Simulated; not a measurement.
PdPt under changes of volume

One of the cells (14.814 Å³/atom); the others are scaled copies at fixed shape and fractional positions:

```
Pt Pd
1.0
     1.37412    0.79335    4.52976
    -1.37412    0.79335    4.52976
     0.00000   -1.58669    4.52976
Pt Pd
1 1
Direct
  0.50000 0.50000 0.50000
  0.00000 0.00000 0.00000
```

The cell comes from a database or a generator and needn't be the stable form of this composition.

- Program: an electronic-structure code
- Functional: PBE0
- Potentials or basis: built-in PAW
- Cutoff: 420 eV (not typed: the program's choice for these potentials)
- k mesh: 6 × 6 × 6
- Occupations: fermi-dirac, width 0.05 eV
- Spin: no spin polarisation

```tsv
volume (Å³/atom)	energy over the lowest point (meV/atom)	pressure (GPa)
14.210	?	?
14.512	8.06	6.3
14.814	0.00	1.1
15.117	2.40	-3.5
15.419	12.98	-7.6
```

Problem. What does the run at 14.210 Å³/atom give?

Solution. Energy over the lowest point 25.54 meV/atom; pressure 12.3 GPa.

Worked out: A Birch-Murnaghan fit of order 2 (a polynomial in V^(-2/3)) to the other rows has its minimum at 14.90 Å³/atom with B0 = V·E''(V) = 249 GPa at fixed shape and positions, which overstates the stiffness. It gives 26.63 meV/atom at 14.210 Å³/atom, against the run's 25.54, and -dE/dV = 13.0 GPa, against 12.3.

Energies are extrapolated to zero smearing.

Caveats: all runs use coarse meshes; the PAW data sets come from PBE, with cores solved anew for the run's functional, which leaves a small shift of forces and pressure; the thresholds are loose for stress.

Timing: 5 timed runs behind this (PBE0 single point; inputs of 2 atoms) took 5 to 14 min of wall time each (median 6.8 min), on 2 threads of Intel Xeon at 2.5 GHz (Skylake/Cascade Lake). Launch command: `dft run input.yaml --threads 2 --pin off --max-ram 5632MiB --backend cpu --events-out ev --progress --plain --runs-dir out`. The hosts were shared, and the program was a development build.
